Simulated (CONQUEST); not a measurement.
TlBr under changes of volume

One of the cells (31.522 Å³/atom); the others are scaled copies at fixed shape and fractional positions:

```xyz
2
Lattice="3.9800 0.0000 0.0000 0.0000 3.9800 0.0000 0.0000 0.0000 3.9800" Properties=species:S:1:pos:R:3 pbc="T T T"
Tl    0.0000    0.0000    0.0000
Br    1.9900    1.9900    1.9900
```

* Program: CONQUEST 1.3
* Functional: PBE
* Potentials or basis: PseudoDojo NC PBE, DZP, grid of 40 × 40 × 40 points
* k mesh: 7 × 7 × 7
* Occupations: fermi-dirac, width 0.05 eV
* Spin: no spin polarisation

```csv
volume (Å³/atom),energy over the lowest point (meV/atom),pressure (GPa),gap on the mesh (eV)
29.631,29.60,3.1,2.31
30.262,19.13,2.2,2.34
30.892,11.19,2.0,2.37
31.522,?,?,?
32.153,1.48,0.5,2.42
32.783,0.42,0.1,2.44
33.414,0.00,-0.1,2.46
```

Problem. What does the run at 31.522 Å³/atom give?

Solution. Energy over the lowest point 4.85 meV/atom; pressure 1.3 GPa; gap on the mesh 2.39 eV.

Worked out: A Birch-Murnaghan fit of order 3 (a polynomial in V^(-2/3)) to the other rows has its minimum at 33.08 Å³/atom with B0 = V·E''(V) = 22 GPa and B' = 3.6. It gives 5.41 meV/atom at 31.522 Å³/atom, against the run's 4.85, and -dE/dV = 1.2 GPa, against 1.3. A straight line through the other rows of the gap, of slope 1.25 eV per unit of ln V (its deformation potential), gives 2.39 eV, against the run's 2.39.

Energies are extrapolated to zero smearing.

Caveats: spin-orbit coupling is left out, which as a rule narrows the gap of such compounds by several tenths of an eV; an odd mesh through Γ misses points on the zone boundary, where band edges often lie; the basis of atomic orbitals isn't converged, which shifts pressures, moduli and gaps.

Run times: 7 timed runs behind this (PBE equation of state) took 22 to 28 s of wall time each (median 22 s), on one thread of Intel Xeon 6975P-C (Granite Rapids). Launch command: `Conquest`. The hosts were shared, so the times are rough.
